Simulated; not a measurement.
Sr2CuO3:

```
CELL_PARAMETERS angstrom
-1.74250 1.95600 6.34400
1.74250 -1.95600 6.34400
1.74250 1.95600 -6.34400
ATOMIC_POSITIONS crystal
Sr 0.85240 0.35240 0.50000
Sr 0.14760 0.64760 0.50000
Cu 0.50000 0.00000 0.50000
O 0.00000 0.00000 0.00000
O 0.65400 0.15400 0.50000
O 0.34600 0.84600 0.50000
```

```yaml
Program: an electronic-structure code
Task: single point
Functional: PBEsol
Potentials_or_basis: all-electron LAPW, scalar-relativistic
Cutoff: 438 eV (chosen from the basis error)
Basis_error_allowed: 0.001 eV/atom
k_mesh: 10 × 10 × 10
Occupations: fermi-dirac, width 0.05 eV
Spin: no spin polarisation
```

On this cell: pressure -2.1 GPa; largest force 0.163 eV/Å; band gap on the k mesh none (metal or under the smearing width).

The same run follows on a disturbed copy (atoms moved at random, drawn with an rms of 0.05 Å):

```
CELL_PARAMETERS angstrom
-1.74250 1.95600 6.34400
1.74250 -1.95600 6.34400
1.74250 1.95600 -6.34400
ATOMIC_POSITIONS crystal
Sr 0.84849 0.34649 0.48860
Sr 0.15643 0.65186 0.51372
Cu 0.48969 0.99675 0.49257
O 0.00292 0.01260 0.01093
O 0.65332 0.15094 0.49672
O 0.34146 0.84989 0.50139
```

Q: What changes?

A: The energy (extrapolated to zero smearing) moves by +5.7 meV/atom; pressure -1.9 GPa; largest force 0.805 eV/Å; band gap on the k mesh none (metal or under the smearing width).

Forces in eV/Å, atoms in the order of the input:
```
Sr   0.168  0.048  0.003
Sr  -0.029 -0.215 -0.110
Cu   0.090  0.457  0.657
O   -0.173 -0.322 -0.373
O    0.020  0.019 -0.172
O   -0.075  0.013 -0.005
```

Stress tensor (GPa, compression positive):
```
-0.65  0.03 -0.07
 0.03 -1.45 -0.06
-0.07 -0.06 -3.60
```

Caveats: an odd number of electrons without spin polarisation forces a metal; a magnetic or distorted state may lie lower; the run has no spin polarisation; semilocal functionals often make such compounds metallic where correlation or magnetic order opens a gap, which also shifts bond lengths.

Of two timed runs behind this (PBEsol single point; inputs of 6 atoms), the shorter took 2.4 min of wall time and the longer 15 min, on 4 threads of Arm Neoverse V2. Launch command: `dft run input.yaml --threads 4 --pin off --max-ram 12288MiB --backend cpu --events-out ev --progress --plain --runs-dir out`. The hosts were shared with other jobs. The program was a development build.
